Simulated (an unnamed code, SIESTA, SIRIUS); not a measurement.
One calculation of CaHCl, 3 ways

```
Ca Cl H
1.0
     3.85100    0.00000    0.00000
     0.00000    3.85100    0.00000
     0.00000    0.00000    6.86100
Ca Cl H
2 2 2
Direct
  0.50000 0.00000 0.85400
  0.00000 0.50000 0.14600
  0.50000 0.00000 0.30500
  0.00000 0.50000 0.69500
  0.50000 0.50000 0.00000
  0.00000 0.00000 0.00000
```

Alike in all runs: task band structure; functional LDA; k mesh 7 × 7 × 4; occupations fermi-dirac, width 0.05 eV; no spin polarisation; no spin-orbit coupling. LDA stands for any of its common fits. Pressure is positive in compression and, in plane waves, holds the error of the finite cutoff. Gaps are the smaller of the mesh's and the band path's.

```json
{"program and potentials": "SIRIUS, all-electron FP-LAPW, apw+lo standard", "plane-wave cutoff (eV)": "-", "notes": "-", "band gap (eV)": "4.07", "pressure (GPa)": "-", "largest force (eV/Å)": "1.062"}
{"program and potentials": "unnamed code, all-electron LAPW, scalar-relativistic", "plane-wave cutoff (eV)": "-", "notes": "-", "band gap (eV)": "4.07", "pressure (GPa)": "-0.69", "largest force (eV/Å)": "1.059"}
{"program and potentials": "SIESTA, files PseudoDojo sr-lda-0.4.1-standard, DZP (energy shift 0.003 Ry; two zetas on semicore shells; d shell added on Ca)", "plane-wave cutoff (eV)": "-", "notes": "atomic basis", "band gap (eV)": "4.12", "pressure (GPa)": "-0.74", "largest force (eV/Å)": "1.085"}
```

Force on atom 1 (Ca), eV/Å:

| program and potentials | x | y | z |
| --- | --- | --- | --- |
| SIRIUS, all-electron FP-LAPW, apw+lo standard | 0.000 | 0.000 | -1.062 |
| unnamed code, all-electron LAPW, scalar-relativistic | 0.000 | 0.000 | -1.059 |
| SIESTA, files PseudoDojo sr-lda-0.4.1-standard, DZP (energy shift 0.003 Ry; two zetas on semicore shells; d shell added on Ca) | 0.000 | 0.000 | -1.085 |

The band gap spans 4.07 (unnamed code, all-electron LAPW, scalar-relativistic) to 4.12 eV (SIESTA, files PseudoDojo sr-lda-0.4.1-standard, DZP (energy shift 0.003 Ry; two zetas on semicore shells; d shell added on Ca)), with all-electron results at 4.07. The pressure spans -0.74 (SIESTA, files PseudoDojo sr-lda-0.4.1-standard, DZP (energy shift 0.003 Ry; two zetas on semicore shells; d shell added on Ca)) to -0.69 GPa (unnamed code, all-electron LAPW, scalar-relativistic), with all-electron results at -0.69. The atoms of the given cell lie far from their minimum at this level. Rows in atomic bases carry the error of their basis and grid, which can be large.

Differences between rows come from potentials, basis sets and numerical settings, since the functional is the same but for its coding. Runs on potential files found faulty are left out.

Wall-clock times with 6 atoms in the input: LDA band structure in the unnamed code, 13 s on 4 threads of Intel Xeon at 2.5 GHz (Skylake/Cascade Lake). The times give a sense of scale. The hosts were shared, and the unnamed code was a development build.
